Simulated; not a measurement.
## A series in volume scale on MnRh

Results calculated with an electronic-structure code, not measured. Periodic Kohn-Sham DFT of a crystal at fixed atoms, scaled to volume_scale times the given cell; pressure positive in compression, energy less spherical unpolarised free atoms, largest_vzz the field gradient of largest size among the nuclei.

The cell before it is scaled or strained (space group P4/mmm, No. 123):
```
CELL_PARAMETERS angstrom
2.77890 0.00000 0.00000
0.00000 2.77890 0.00000
0.00000 0.00000 3.56000
ATOMIC_POSITIONS crystal
Mn 0.00000 0.00000 0.00000
Rh 0.50000 0.50000 0.50000
```

Settings of every row: method frozen-core PAW; functional PBE; relativity scalar; k mesh 13x13x10; filling fermi-dirac; smearing width 0.03 eV; wave cutoff 420 eV; paw set soft_2.

Atom:
```
element  start moment (bohr magneton)
     Mn                             4
     Rh                             0
```

Limits: field gradient without spin-orbit coupling on heavy atoms; no gap: field gradients move with the k mesh; with one magnetic atom in the cell only parallel moments are possible.

```
row  volume scale  V (Å³/atom)  pressure (GPa)  cell moment (bohr magneton)  largest V_zz (1e21 V/m^2)
  1        0.9405       12.928          10.876                        3.039                      2.487
  2          0.97       13.333               ?                            ?                          ?
  3             1       13.746           0.431                        3.396                      3.326
  4          1.03       14.158          -3.904                        3.522                       3.58
  5          1.06        14.57          -7.675                         3.62                      3.741
```

Question: what pressure should row 2 give?

Worked fit of pressure. Take u = (V_r/V)^(2/3) − 1 with V_r = 13.952 Å³ an atom, which is twice the finite (Eulerian) strain; such expansions in the strain, on which the Birch-Murnaghan equation of state is built, carry the rest volume and the bulk modulus. The shown rows have u = 0.05213, 0.00997, -0.00972, -0.02848. Least squares give pressure = −1.8074 + 219.281 × u + 461.15 × u² GPa; a straight line predicts inner rows, each left out in turn, worse (root mean square 0.45 against 0.018 GPa). The rows lie off it by -0.001, 0.006, -0.009, 0.003 (root mean square 0.0056 GPa). The pressure vanishes at u = 0.0081, or V = 13.78 Å³ an atom, and there the bulk modulus at fixed shape and fractions is B = −V dP/dV = (2/3)(1 + u) dP/du = 152 GPa. Letting shape and atoms relax would as a rule lower it, by much in layered, chain or molecular crystals. The withheld row has u = 0.03072, so the fit gives −1.8074 + 219.281 × (0.03072) + 461.15 × (0.03072)² = 5.364 GPa.

The calculation gave 5.208 GPa. The fit lies 0.156 GPa (3 % of the value, 0.84 % of the column's range) above it; its largest miss of a shown row is 0.009 GPa.

The other values of row 2: cell moment 3.218 bohr magneton; largest V_zz 2.743 1e21 V/m^2.

Time and hardware: 5 timed runs behind this (inputs of 2 atoms) needed 18 to 36 s of wall time each (median 23 s), on one thread of Intel Xeon Platinum 8559C (Emerald Rapids). Launch command: `dft run input.yaml --threads 1 --pin off --max-ram 3072MiB --backend cpu --events-out ev --progress --plain --runs-dir out`. The hosts were shared with other jobs. The program was a development build.
